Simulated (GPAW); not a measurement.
Runs of GPAW 26.7.0 on TaS2. Symmetry: P-3m1, No. 164, trigonal system. The conventional cell has a = 3.350 Å, b = 3.350 Å, c = 5.860 Å, α = 90.00°, β = 90.00°, γ = 120.00°. Around Ta (site symmetry -3m) lie 6 S at 2.43 Å. S (site symmetry 3m) is surrounded by 3 Ta at 2.43 Å. 

```tsv
task	level	potentials or basis	spin	cell	optimizer	fmax	max steps	target pressure	band path	gap on the mesh (eV)	pressure (GPa)	relaxed volume (Å³/atom)	largest force (eV/Å)
relaxation of cell and atoms	WC	PAW data sets generated in the run's folder for this functional, pw	off	relaxed to 10 GPa	BFGS	0.05 eV/Å	40	10 GPa	-	none	10.0	-	0.01
band structure	r4SCAN	GPAW PAW data sets (gpaw-data 1.2.1), pw	SOC, no magnetisation	as given	-	-	-	-	GMKGALHA,LM,KH	-	6.3	-	0.78
band structure	rSCAN	GPAW PAW data sets (gpaw-data 1.2.1), pw	SOC, no magnetisation	as given	-	-	-	-	GMKGALHA,LM,KH	-	(a)	-	0.97
relaxation of cell and atoms	OLYP+D3(BJ)	PAW data sets generated in the run's folder for this functional, pw	off	relaxed	BFGS	0.05 eV/Å	100	-	-	none	-0.3	(b)	0.02
relaxation of cell and atoms	PBE+D3	GPAW PAW data sets (gpaw-data 1.2.1), pw	off	relaxed	LBFGS	0.02 eV/Å	60	-	-	none	0.1	19.07	0.02
```

Alike in all rows: k mesh 7 × 7 × 4; cutoff (eV) 600; smearing fermi-dirac 0.05 eV.

Problem. Fill in the values left out.

Solution. (a) 7.4; (b) 16.07.

Caveats: the real-space grid changes only in steps as the cell moves (some runs); spin-orbit coupling was added after a scalar SCF, so levels and gaps hold it while energy, forces, pressure and moments don't (some runs); this program's spin-orbit splittings come out too wide for heavy elements (some runs); the PAW data sets were made with another functional, which shifts forces and pressure a little (some runs); this functional lacks dispersion, which binds the layers, so the pressure and a relaxed spacing across them are unreliable (some runs); the volume moved by over 15 % at a fixed basis, so the end points are rough (some runs); the volume moved by -15 % from the deposited cell, more than functionals usually miss (some runs).

A k mesh can miss the band edges, and rows without SOC leave out spin-orbit coupling on Ta.

A gap of «none» marks a metal or a gap under the smearing width.

Wall time of the runs with 3 atoms in the input: OLYP+D3(BJ) cell relaxation, 2.3 min; rSCAN band structure, 3 min; r4SCAN band structure, 3.1 min; WC cell relaxation, 3.4 min; PBE+D3 cell relaxation, 3.6 min. They ran on one thread of Arm Neoverse V1 or Arm Neoverse V2. This isn't a like-for-like benchmark. The hosts were shared with other jobs.
